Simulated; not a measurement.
**Calculated with an electronic-structure code: Tl$_{2}$O, relaxation**

Input:

```yaml
crystal:
  lattice:
    - [1.73457524, 1.00145573, 12.4452616]
    - [-1.73457524, 1.00145573, 12.4452616]
    - [0.0, -2.00291146, 12.4452616]
  atoms:
    - { symbol: Tl, position: [0.29, 0.29, 0.29] }
    - { symbol: Tl, position: [0.71, 0.71, 0.71] }
    - { symbol: Tl, position: [0.123, 0.123, 0.123] }
    - { symbol: Tl, position: [0.877, 0.877, 0.877] }
    - { symbol: O, position: [0.417, 0.417, 0.417] }
    - { symbol: O, position: [0.583, 0.583, 0.583] }
  symmetry: { tolerance: 0.0003 }
kpoints:
  mp_grid: { grid: [6, 6, 6], shift: [0, 0, 0] }
magnetization:
  noncollinear: true
  spin_orbit: true
scf:
  occupations: { method: methfessel_paxton, width: 0.0567 }
  lower_state_search: "off"
hamiltonian:
  pseudopotentials: { kind: paw_fr }
  xc: pbe
basis:
  ecutwfc: 420
  fft_grid_basis: typed
relax:
  max_steps: 80
  cell: { p_target: 20.0 }
output:
  forces: true
  stress: true
  eigenvalues: true
  bader: true
  populations: true
  elf: true
  write_potential: true
  volumetric_format: npy
  dos:
    e_range: [-12, 8]
    de: 0.05
    projected: { site_lists: { O: [O], Tl: [Tl] } }
    method: { smearing: { sigma: 0.1, scheme: gaussian } }
  write_density: true
checkpoint:
  read: saved_state
```

Launch command:

```bash
dft run input.yaml --threads 2 --pin off --max-ram 3584MiB --backend cpu --events-out ev --progress --plain --runs-dir out
```

Origin of the cell: a database entry, scaled a little.

The saved state is a converged single point of the same cell.

Steps («new basis» is an SCF on plane waves selected anew at the same cell):

```
step  ΔH (meV/atom)  max force component (eV/Å)  P (GPa)  volume (Å³)  SCF iterations   step was
   1            0.0                       0.521     5.49       129.71               6   accepted
   2         -226.2                       0.574    15.60       111.69               8   accepted
   3         -240.7                       0.768    24.14       102.09               7   accepted
   4         -247.8                       0.722    19.61       105.45               8   accepted
   5         -252.5                       0.427    20.34       105.62               8   accepted
   6         -258.2                       0.097    19.31       106.00               6   accepted
   7         -258.8                       0.010    19.99       105.47               6   accepted
   8         -258.8                       0.004    20.00       105.44               7   accepted
   9         -256.4                       0.004    19.77       105.44               8  new basis
  10         -256.5                       0.006    20.02       105.21               6   accepted
  11         -256.4                       0.006    20.01       105.21               7  new basis
```

Step 1, with forces in eV/Å:

```xyz
6
Lattice="1.735 1.001 12.445 -1.735 1.001 12.445 0.000 -2.003 12.445" Properties=species:S:1:pos:R:3:forces:R:3 pbc="T T T" step=1
Tl    0.000    0.000   10.827    0.000    0.000    0.407
Tl    0.000    0.000   26.508    0.000    0.000   -0.407
Tl    0.000    0.000    4.592    0.000    0.000    0.521
Tl    0.000    0.000   32.743    0.000    0.000   -0.521
O     0.000    0.000   15.569    0.000    0.000   -0.120
O     0.000    0.000   21.767    0.000    0.000    0.120
```

Step 2, with forces in eV/Å:

```xyz
6
Lattice="1.650 0.953 11.839 -1.650 0.953 11.839 0.000 -1.906 11.839" Properties=species:S:1:pos:R:3:forces:R:3 pbc="T T T" step=2
Tl    0.000    0.000   10.385    0.000    0.000    0.574
Tl    0.000    0.000   25.134    0.000    0.000   -0.574
Tl    0.000    0.000    4.461    0.000    0.000    0.559
Tl    0.000    0.000   31.057    0.000    0.000   -0.559
O     0.000    0.000   14.803    0.000    0.000   -0.044
O     0.000    0.000   20.716    0.000    0.000    0.044
```

Step 3, with forces in eV/Å:

```xyz
6
Lattice="1.618 0.934 11.257 -1.618 0.934 11.257 0.000 -1.868 11.257" Properties=species:S:1:pos:R:3:forces:R:3 pbc="T T T" step=3
Tl    0.000    0.000   10.050    0.000    0.000   -0.768
Tl    0.000    0.000   23.722    0.000    0.000    0.768
Tl    0.000    0.000    4.260    0.000    0.000    0.295
Tl    0.000    0.000   29.512    0.000    0.000   -0.295
O     0.000    0.000   13.992    0.000    0.000   -0.114
O     0.000    0.000   19.779    0.000    0.000    0.114
```

Step 4, with forces in eV/Å:

```xyz
6
Lattice="1.639 0.946 11.336 -1.639 0.946 11.336 0.000 -1.892 11.336" Properties=species:S:1:pos:R:3:forces:R:3 pbc="T T T" step=4
Tl    0.000    0.000    9.971    0.000    0.000    0.073
Tl    0.000    0.000   24.035    0.000    0.000   -0.073
Tl    0.000    0.000    4.430    0.000    0.000   -0.722
Tl    0.000    0.000   29.577    0.000    0.000    0.722
O     0.000    0.000   14.233    0.000    0.000   -0.004
O     0.000    0.000   19.773    0.000    0.000    0.004
```

Step 5, with forces in eV/Å:

```xyz
6
Lattice="1.659 0.958 11.075 -1.659 0.958 11.075 0.000 -1.916 11.075" Properties=species:S:1:pos:R:3:forces:R:3 pbc="T T T" step=5
Tl    0.000    0.000    9.767    0.000    0.000    0.427
Tl    0.000    0.000   23.458    0.000    0.000   -0.427
Tl    0.000    0.000    4.270    0.000    0.000   -0.221
Tl    0.000    0.000   28.955    0.000    0.000    0.221
O     0.000    0.000   13.832    0.000    0.000    0.334
O     0.000    0.000   19.393    0.000    0.000   -0.334
```

Step 6, with forces in eV/Å:

```xyz
6
Lattice="1.644 0.949 11.326 -1.644 0.949 11.326 0.000 -1.898 11.326" Properties=species:S:1:pos:R:3:forces:R:3 pbc="T T T" step=6
Tl    0.000    0.000   10.012    0.000    0.000    0.012
Tl    0.000    0.000   23.966    0.000    0.000   -0.012
Tl    0.000    0.000    4.346    0.000    0.000   -0.097
Tl    0.000    0.000   29.632    0.000    0.000    0.097
O     0.000    0.000   14.151    0.000    0.000    0.041
O     0.000    0.000   19.828    0.000    0.000   -0.041
```

Step 9, with forces in eV/Å:

```xyz
6
Lattice="1.636 0.945 11.369 -1.636 0.945 11.369 0.000 -1.889 11.369" Properties=species:S:1:pos:R:3:forces:R:3 pbc="T T T" step=9
Tl    0.000    0.000   10.054    0.000    0.000   -0.001
Tl    0.000    0.000   24.052    0.000    0.000    0.001
Tl    0.000    0.000    4.353    0.000    0.000    0.002
Tl    0.000    0.000   29.753    0.000    0.000   -0.002
O     0.000    0.000   14.200    0.000    0.000   -0.004
O     0.000    0.000   19.906    0.000    0.000    0.004
```

Step 11, with forces in eV/Å:

```xyz
6
Lattice="1.635 0.944 11.363 -1.635 0.944 11.363 0.000 -1.888 11.363" Properties=species:S:1:pos:R:3:forces:R:3 pbc="T T T" step=11
Tl    0.000    0.000   10.050    0.000    0.000   -0.006
Tl    0.000    0.000   24.038    0.000    0.000    0.006
Tl    0.000    0.000    4.352    0.000    0.000   -0.002
Tl    0.000    0.000   29.736    0.000    0.000    0.002
O     0.000    0.000   14.192    0.000    0.000   -0.004
O     0.000    0.000   19.896    0.000    0.000    0.004
```

- Enthalpy lowered by: 256.4 meV/atom
- Volume change: -18.89 %
- Final pressure: 20.01 GPa
- Relaxation steps listed: 11
- Gap on the mesh: none (metal)

Caveats: the k mesh is coarse if the cell is a metal; the relaxation held the start's symmetry, so the end may be a saddle point.

Time: 3.8 min on 2 threads of Intel(R) Xeon(R) 6975P-C (Granite Rapids) (shared host), peak memory 1.8 GiB, from a saved density.
